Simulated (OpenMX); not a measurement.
# Pb (Fm-3m) in OpenMX: further runs

The runs below take Pb through density of states, with PBE, LDA.

Program: OpenMX 3.8.5. These are calculated values, not measurements. Logs are shortened: lines on timing, memory, paths and dates and some standing lists are left out, and cuts for length are marked.

**1. The undisturbed crystal**

Symmetry: Fm-3m, No. 225, cubic system. Conventional cell: a = 4.950 Å, b = 4.950 Å, c = 4.950 Å, α = 90.00°, β = 90.00°, γ = 90.00°. Pb (site symmetry m-3m) has 12 Pb at 3.50 Å as nearest neighbours.

**2. Density of states, PBE, non-collinear spin, ferromagnetic start, moments held on the sites, spin-orbit coupling (volume scaled by 0.8)**

Pb.dat reads:

```
System.CurrrentDirectory             ./
System.Name                          Pb
DATA.PATH                            ./DFT_DATA13
level.of.stdout                      1
level.of.fileout                     1
Species.Number                       1
<Definition.of.Atomic.Species
  Pb  Pb8.0-s3p2d2           Pb_PBE13
Definition.of.Atomic.Species>

Atoms.Number                         1
Atoms.SpeciesAndCoordinates.Unit     FRAC
<Atoms.SpeciesAndCoordinates
    1  Pb    0.0000000000    0.0000000000    0.0000000000   7.250  6.750    90.00   45.00   90.00   45.00  1  off
Atoms.SpeciesAndCoordinates>

Atoms.UnitVectors.Unit               Ang
<Atoms.UnitVectors
     0.0000000000    2.2976050390    2.2976050390
     2.2976050390    0.0000000000    2.2976050390
     2.2976050390    2.2976050390    0.0000000000
Atoms.UnitVectors>

scf.XcType                           GGA-PBE
scf.SpinPolarization                 nc
scf.SpinOrbit.Coupling               on
scf.Constraint.NC.Spin               on2
scf.Constraint.NC.Spin.v             0.5
scf.ElectronicTemperature            580.226
scf.energycutoff                     500.0
scf.maxIter                          100
scf.EigenvalueSolver                 band
scf.Kgrid                            5 5 5
scf.Mixing.Type                      rmm-diisk
scf.Init.Mixing.Weight               0.05
scf.Min.Mixing.Weight                0.001
scf.Max.Mixing.Weight                0.3
scf.Mixing.History                   25
scf.Mixing.StartPulay                8
scf.criterion                        1.0e-7
MD.Type                              nomd
Dos.fileout                          on
Dos.Erange                           -25.0 15.0
Dos.Kgrid                            6 6 6
```

dos.in reads:

```
2
0.1
1
```

pdos.in reads:

```
2
0.1
2
1
```

Potentials or basis: OpenMX 2013 PBE set, Pb8.0-s3p2d2, grid cutoff 500 Ry.

Started as:

```
$ openmx Pb.dat -nt 1 > Pb.std
$ DosMain Pb.Dos.val Pb.Dos.vec < dos.in
$ DosMain Pb.Dos.val Pb.Dos.vec < pdos.in
```

Pb.out:

```text
Required cutoff energy (Ryd) for 3D-grids = 500.0000
      Used cutoff energy (Ryd) for 3D-grids = 508.8826, 508.8826, 508.8826
  Num. of grids of a-, b-, and c-axes = 36, 36, 36

  Num.Grid1.    36
  Num.Grid2.    36
  Num.Grid3.    36

  Cell_Volume =    163.701488397377 (Bohr^3)
  GridVol     =      0.003508691024 (Bohr^3)
  Cell vectors (bohr) of the grid cell (gtv)
    gtv_a =  0.000000000000,  0.120606776491,  0.120606776491
    gtv_b =  0.120606776491,  0.000000000000,  0.120606776491
    gtv_c =  0.120606776491,  0.120606776491,  0.000000000000
    |gtv_a| =  0.170563739028
    |gtv_b| =  0.170563739028
    |gtv_c| =  0.170563739028

***********************************************************

***********************************************************
                  SCF history at MD= 1
***********************************************************

   SCF=   1  NormRD=  1.000000000000  Uele= -8.900409233239
   SCF=   2  NormRD=  0.837129153911  Uele= -8.922279001182
   SCF=   3  NormRD=  0.679079875486  Uele= -8.982460089059
   SCF=   4  NormRD=  0.455226116890  Uele= -9.064403107715
   SCF=   5  NormRD=  0.311769000252  Uele= -9.110602806412
   SCF=   6  NormRD=  0.217030240633  Uele= -9.136655977603
   SCF=   7  NormRD=  0.152888150309  Uele= -9.151329194184
   SCF=   8  NormRD=  0.061343372830  Uele= -9.159573285069
   SCF=   9  NormRD=  0.011769392143  Uele= -9.170494138744
   SCF=  10  NormRD=  0.005862784319  Uele= -9.170135586162
   SCF=  11  NormRD=  0.001681868391  Uele= -9.169841443473
   SCF=  12  NormRD=  0.000668479296  Uele= -9.169845995019
   SCF=  13  NormRD=  0.000043539161  Uele= -9.169846827790
   SCF=  14  NormRD=  0.000002287290  Uele= -9.169846913655

***********************************************************
        Total energy (Hartree) at MD = 1
***********************************************************

  Uele.         -9.169846913655

  Ukin.         35.466674122885
  UH0.        -852.479771442310
  UH1.           0.002061060843
  Una.         -22.246816177580
  Unl.         -11.074491026967
  Uxc0.         -7.066984823336
  Uxc1.         -7.022161825203
  Ucore.       799.573957380257
[... 211 lines left out ...]
  dxz         0    1.000018403  0.999386911   1.999405314   0.000631492    90.0254   43.9701
  dyz         0    1.000018403  0.999386911   1.999405314   0.000631492    90.0254   46.0299
   sum over m      4.999051805  4.996660683   9.995712488   0.002391122
  d3z^2-r^2   1    0.018329464  0.018128165   0.036457629   0.000201299    86.6041  225.0000
  dx^2-y^2    1    0.019022886  0.017600975   0.036623861   0.001421911    90.4592  225.0000
  dxy         1    0.030782753  0.018035155   0.048817908   0.012747597    89.9576   45.0000
  dxz         1    0.030667401  0.018209146   0.048876547   0.012458255    90.0351   43.2817
  dyz         1    0.030667401  0.018209146   0.048876547   0.012458255    90.0351   46.7183
   sum over m      0.129469905  0.090182587   0.219652492   0.039287318
   sum over m+mul  5.128521710  5.086843270  10.215364981   0.041678440

***********************************************************
                     Orbital moments
***********************************************************

   Total Orbital Moment (muB)   0.016137091   Angles  (Deg) 89.908851643  225.000000385

          Orbital moment (muB)   theta (Deg)  phi (Deg)
    1   Pb   0.01614            89.90885  225.00000

  Decomposed Orbital Moments

    1   Pb         Orbital Moment(muB)    Angles (Deg)
            multiple
  s           0    0.000000000           90.0000    0.0000
   sum over m      0.000000000           90.0000    0.0000
  s           1    0.000000000           90.0000    0.0000
   sum over m      0.000000000           90.0000    0.0000
  s           2    0.000000000           90.0000    0.0000
   sum over m      0.000000000           90.0000    0.0000
  px          0    0.002742623           89.9740   90.0000
  py          0    0.002742623           89.9740    0.0000
  pz          0    0.003878654           90.0000   45.0000
   sum over m      0.007757308           89.9816   45.0000
  px          1    0.000342415           90.0851  270.0000
  py          1    0.000342415           90.0851  180.0000
  pz          1    0.000484247           90.0000  225.0000
   sum over m      0.000968494           90.0602  225.0000
  d3z^2-r^2   0    0.000066508           90.0000   45.0000
  dx^2-y^2    0    0.000021620           89.8034   45.0000
  dxy         0    0.000051315           89.9172   45.0000
  dxz         0    0.000072110           89.9617   59.7885
  dyz         0    0.000072110           89.9617   30.2115
   sum over m      0.000278885           89.9497   45.0000
  d3z^2-r^2   1    0.005875875           90.0000  225.0000
  dx^2-y^2    1    0.002015712           89.6680  225.0000
  dxy         1    0.003710851           89.8196  225.0000
  dxz         1    0.006166315           89.9973  244.8158
  dyz         1    0.006166315           89.9973  205.1842
   sum over m      0.023204782           89.9409  225.0000

***********************************************************
       Occupation Number in LDA+U and Constraint DFT

    Eigenvalues and eigenvectors for a matrix consisting
           of occupation numbers on each site
***********************************************************

   1   Pb
    Sum of occupancy numbers = 14.000000000000

                         1                                       2
                        -0.02831                                -0.02829

                          Re(U)     Im(U)     Re(D)     Im(D)     Re(U)     Im(U)     Re(D)     Im(D)
[... 457 lines left out ...]
          1 px            0.00000   0.00000  -0.00000   0.00000   0.00000  -0.00000  -0.00000  -0.00000
          1 py           -0.00000   0.00000   0.00000  -0.00000  -0.00000   0.00000  -0.00000   0.00000
          1 pz            0.00000  -0.00000  -0.00000  -0.00000   0.00000  -0.00000   0.00000  -0.00000
          0 d3z^2-r^2    -0.29326  -0.00000   0.21680  -0.21680   0.38234  -0.00000   0.20924  -0.20924
          0 dx^2-y^2      0.00000  -0.19773  -0.29617  -0.29617   0.00000   0.16202   0.01500   0.01500
          0 dxy           0.15448   0.00000   0.12560  -0.12560   0.37707  -0.00000   0.22869  -0.22869
          0 dxz           0.33066   0.05223   0.18625  -0.35795  -0.11035  -0.36789  -0.23815  -0.20501
          0 dyz           0.33066  -0.05223   0.35795  -0.18625  -0.11035   0.36789   0.20501   0.23815
          1 d3z^2-r^2     0.00691   0.00000  -0.00520   0.00520  -0.00939   0.00000  -0.00512   0.00512
          1 dx^2-y^2     -0.00000   0.00467   0.00696   0.00696  -0.00000  -0.00391  -0.00027  -0.00027
          1 dxy          -0.00197  -0.00000  -0.00098   0.00098  -0.00435   0.00000  -0.00251   0.00251
          1 dxz          -0.00291  -0.00137  -0.00131   0.00446   0.00197   0.00417   0.00174   0.00260
          1 dyz          -0.00291   0.00137  -0.00446   0.00131   0.00197  -0.00417  -0.00260  -0.00174

***********************************************************
       xyz-coordinates (Ang) and forces (Hartree/Bohr)
***********************************************************

<coordinates.forces
  1
    1    Pb     0.00000   0.00000   0.00000   0.000000006071 -0.000000001775  0.000000000001
coordinates.forces>

***********************************************************
       Fractional coordinates of the final structure
***********************************************************

     1     Pb     0.00000000000000   0.00000000000000   0.00000000000000
```

Run time: 2.2 min. Hardware: 1 thread of Arm Neoverse V1, shared host; peak memory 0.98 GiB.

Results:

* Free energy: -1764.5637 eV
* Band gap on the k mesh: none (metal or under the smearing width)
* Net moment: 0.14 μB per cell

Levels at points of the mesh, in eV from the Fermi level:
```tsv
k point	band 11	band 12	band 13	band 14	band 15	band 16	band 17	band 18
(0.00, 0.00, 0.00)	-13.44	-12.97	7.69	7.84	11.55	11.71	11.86	11.99
```

States per cell in windows of 1 eV (zero at the Fermi level; states under -8 eV left out):
```
from (eV)  total  Pb1_p  Pb1_d  Pb1_s
     -8.0   0.33   0.05   0.01   0.27
     -7.0   0.42   0.03   0.02   0.37
     -6.0   0.10   0.03   0.00   0.07
     -5.0   0.13   0.12   0.00   0.01
     -4.0   0.40   0.37   0.03   0.01
     -3.0   0.60   0.51   0.02   0.07
     -2.0   0.28   0.20   0.05   0.03
     -1.0   0.21   0.17   0.02   0.02
      0.0   0.86   0.61   0.20   0.05
      1.0   0.29   0.20   0.09   0.01
      2.0   0.40   0.26   0.14   0.01
      3.0   0.70   0.51   0.17   0.02
      4.0   0.46   0.32   0.13   0.01
      5.0   0.44   0.33   0.10   0.01
      6.0   0.39   0.28   0.10   0.01
      7.0   0.37   0.30   0.07   0.01
```

Moments on the atoms (μB; x, y, z):
```
Pb  0.10 0.10 0.00
```

Caveat: the k mesh is coarse (spacing up to 0.47 Å⁻¹), so the values aren't converged; total energies with and without spin-orbit coupling shouldn't be compared in this program; the basis of atomic orbitals isn't converged, which shifts pressures, moduli and gaps.

**3. Density of states, LDA (volume scaled by 1.04)**

run.py reads:

```python
from ase import Atoms
from ase.calculators.openmx import OpenMX

atoms = Atoms(['Pb'],
              cell=[[0.0, 2.5075897876, 2.5075897876], [2.5075897876, 0.0, 2.5075897876], [2.5075897876, 2.5075897876, 0.0]],
              scaled_positions=[[0.0, 0.0, 0.0]],
              pbc=True)

def calculator():
    omx = OpenMX(
        label='Pb',
        command='openmx',
        nohup=True,
        xc='LDA',
        kpts=(9, 9, 9),
        system_currentdirectory='./',
        data_path='./DFT_DATA13',
        level_of_fileout=0,
        definition_of_atomic_species=[['Pb', 'Pb8.0-s2p1d1', 'Pb_CA13']],
        atoms_speciesandcoordinates_unit='Ang',
        atoms_speciesandcoordinates=[['1', 'Pb', '0', '0', '0', 7.0, 7.0]],
        scf_spinpolarization='off',
        scf_electronictemperature=580.226,
        scf_energycutoff=500.0,
        scf_maxiter=100,
        scf_eigenvaluesolver='band',
        scf_mixing_type='rmm-diisk',
        scf_init_mixing_weight=0.05,
        scf_min_mixing_weight=0.001,
        scf_max_mixing_weight=0.3,
        scf_mixing_history=25,
        scf_mixing_startpulay=8,
        scf_criterion=1e-08,
        dos_fileout=True,
        dos_erange=(-10.0, 10.0),
        dos_kgrid=(12, 12, 12),
    )
    return omx

atoms.calc = calculator()
print('stress_eV_A3', atoms.get_stress().round(8).tolist())
print('forces_eV_A', atoms.get_forces().round(6).tolist())
print('energy_eV', round(atoms.get_potential_energy(), 6))
```

Potentials or basis: OpenMX 2013 LDA set, Pb8.0-s2p1d1, grid cutoff 500 Ry.

Started as:

```
$ python run.py > run.log
$ DosMain Pb.Dos.val Pb.Dos.vec < dos.in
$ DosMain Pb.Dos.val Pb.Dos.vec < pdos.in
```

The program printed:

```text
Required cutoff energy (Ryd) for 3D-grids = 500.0000
      Used cutoff energy (Ryd) for 3D-grids = 527.4367, 527.4367, 527.4367
  Num. of grids of a-, b-, and c-axes = 40, 40, 40

  Num.Grid1.    40
  Num.Grid2.    40
  Num.Grid3.    40

  Cell_Volume =    212.811934903877 (Bohr^3)
  GridVol     =      0.003325186483 (Bohr^3)
  Cell vectors (bohr) of the grid cell (gtv)
    gtv_a =  0.000000000000,  0.118466439758,  0.118466439758
    gtv_b =  0.118466439758,  0.000000000000,  0.118466439758
    gtv_c =  0.118466439758,  0.118466439758,  0.000000000000
    |gtv_a| =  0.167536845792
    |gtv_b| =  0.167536845792
    |gtv_c| =  0.167536845792

***********************************************************

***********************************************************
                  SCF history at MD= 1
***********************************************************

   SCF=   1  NormRD=  1.000000000000  Uele= -8.807857488575
   SCF=   2  NormRD=  0.248441584140  Uele= -8.820319162128
   SCF=   3  NormRD=  0.235262100998  Uele= -8.832025519463
   SCF=   4  NormRD=  0.165020011514  Uele= -8.894425451833
   SCF=   5  NormRD=  0.115769125596  Uele= -8.938176436351
   SCF=   6  NormRD=  0.081227403857  Uele= -8.968859605917
   SCF=   7  NormRD=  0.056997275328  Uele= -8.990381957897
   SCF=   8  NormRD=  0.039998085480  Uele= -9.005480501200
   SCF=   9  NormRD=  0.000276478021  Uele= -9.040988803328
   SCF=  10  NormRD=  0.000004179036  Uele= -9.040997948758
   SCF=  11  NormRD=  0.000000658951  Uele= -9.040994437918
   SCF=  12  NormRD=  0.000000104298  Uele= -9.040993800927
   SCF=  13  NormRD=  0.000000000938  Uele= -9.040993680161
   SCF=  14  NormRD=  0.000000000100  Uele= -9.040993681122

***********************************************************
        Total energy (Hartree) at MD = 1
***********************************************************

  Uele.         -9.040993681122

  Ukin.         35.424085863209
  UH0.        -737.945510991227
  UH1.           0.001338044942
  Una.         -22.012505904713
  Unl.         -11.287350356323
  Uxc0.         -6.926971046460
  Uxc1.         -6.926971046460
  Ucore.       684.857258621759
  Uhub.          0.000000000000
  Ucs.           0.000000000000
  Uzs.           0.000000000000
  Uzo.           0.000000000000
  Uef.           0.000000000000
  UvdW           0.000000000000
  Utot.        -64.816626815272

  Note:
[... 19 lines left out ...]
  (see also PRB 72, 045121(2005) for the energy contributions)

  Chemical potential (Hartree)      -0.164917548194

***********************************************************
           Eigenvalues (Hartree) of SCF KS-eq.
***********************************************************

   Chemical Potential (Hatree) =  -0.16491754819388
   Number of States            =  14.00000000000004
   Eigenvalues
              Up-spin           Down-spin

   kloop=0
   k1=  -0.44444 k2=  -0.44445 k3=  -0.44444

    1   -0.76971498210739  -0.76971498210739
    2   -0.76792576960118  -0.76792576960118
    3   -0.76792574794906  -0.76792574794906
    4   -0.75933653895025  -0.75933653895025
    5   -0.75933650403285  -0.75933650403285
    6   -0.46836997716358  -0.46836997716358
    7   -0.29706620849791  -0.29706620849791
    8    0.04615938278245   0.04615938278245
    9    0.04615980869598   0.04615980869598
   10    0.81695150335159   0.81695150335159

   kloop=1
   k1=  -0.44444 k2=  -0.44445 k3=  -0.33333

    1   -0.76939280479032  -0.76939280479032
    2   -0.76762083320223  -0.76762083320223
    3   -0.76667407621302  -0.76667407621302
    4   -0.76102918263011  -0.76102918263011
    5   -0.75910550162757  -0.75910550162757
    6   -0.47536121802361  -0.47536121802361
    7   -0.26776973874146  -0.26776973874146
    8   -0.00020068982548  -0.00020068982548
    9    0.01856338571023   0.01856338571023
   10    0.75882383160603   0.75882383160603

   [... 362 further k-points ...]

   kloop=364
   k1=   0.00000 k2=  -0.00000 k3=   0.00000

    1   -0.76825401028378  -0.76825401028378
    2   -0.76825398986023  -0.76825398986023
    3   -0.76825394888513  -0.76825394888513
    4   -0.76332777354619  -0.76332777354619
    5   -0.76332771844507  -0.76332771844507
    6   -0.58601628309333  -0.58601628309333
    7    0.10587956276263   0.10587956276263
    8    0.10587961985974   0.10587961985974
    9    0.10587964575046   0.10587964575046
   10    2.21460859677365   2.21460859677365

***********************************************************
                   Mulliken populations
***********************************************************

  Total spin moment (muB)   0.000000000

                    Up spin      Down spin     Sum           Diff
      1   Pb      7.000000000  7.000000000  14.000000000   0.000000000

 Sum of MulP: up   =     7.00000 down          =     7.00000
              total=    14.00000 ideal(neutral)=    14.00000

  Decomposed Mulliken populations

    1   Pb          Up spin      Down spin     Sum           Diff
            multiple
  s           0    0.951788209  0.951788209   1.903576419   0.000000000
   sum over m      0.951788209  0.951788209   1.903576419   0.000000000
  s           1    0.011159202  0.011159202   0.022318403   0.000000000
   sum over m      0.011159202  0.011159202   0.022318403   0.000000000
   sum over m+mul  0.962947411  0.962947411   1.925894822   0.000000000
  px          0    0.346753160  0.346753160   0.693506320   0.000000000
  py          0    0.346752286  0.346752286   0.693504572   0.000000000
  pz          0    0.346751398  0.346751398   0.693502797   0.000000000
   sum over m      1.040256845  1.040256845   2.080513689   0.000000000
   sum over m+mul  1.040256845  1.040256845   2.080513689   0.000000000
  d3z^2-r^2   0    0.999444865  0.999444865   1.998889729   0.000000000
  dx^2-y^2    0    0.999444864  0.999444864   1.998889727   0.000000000
  dxy         0    0.999302007  0.999302007   1.998604014   0.000000000
  dxz         0    0.999302004  0.999302004   1.998604009   0.000000000
  dyz         0    0.999302005  0.999302005   1.998604010   0.000000000
   sum over m      4.996795745  4.996795745   9.993591489   0.000000000
   sum over m+mul  4.996795745  4.996795745   9.993591489   0.000000000

***********************************************************
       xyz-coordinates (Ang) and forces (Hartree/Bohr)
***********************************************************

<coordinates.forces
  1
    1    Pb     0.00000   0.00000   0.00000  -0.000000000000  0.000000000000 -0.000000000000
coordinates.forces>

***********************************************************
       Fractional coordinates of the final structure
***********************************************************

     1     Pb     0.00000000000000   0.00000000000000   0.00000000000000
```

dos.in:

```text
1
1
```

pdos.in:

```text
1
2
1
```

It took 24 s on 1 thread of Arm Neoverse V1, shared host; peak memory 0.6 GiB.

The run converged, but some of its settings lie outside the range that counts as converged, so its numbers aren't taken as properties of the crystal.

What came out:

```yaml
Free_energy: -1763.7538 eV
Pressure: 0.0 GPa
Band_gap_on_the_k_mesh: none (metal or under the smearing width)
```

Caveat: the basis of atomic orbitals isn't converged, which shifts pressures, moduli and gaps.
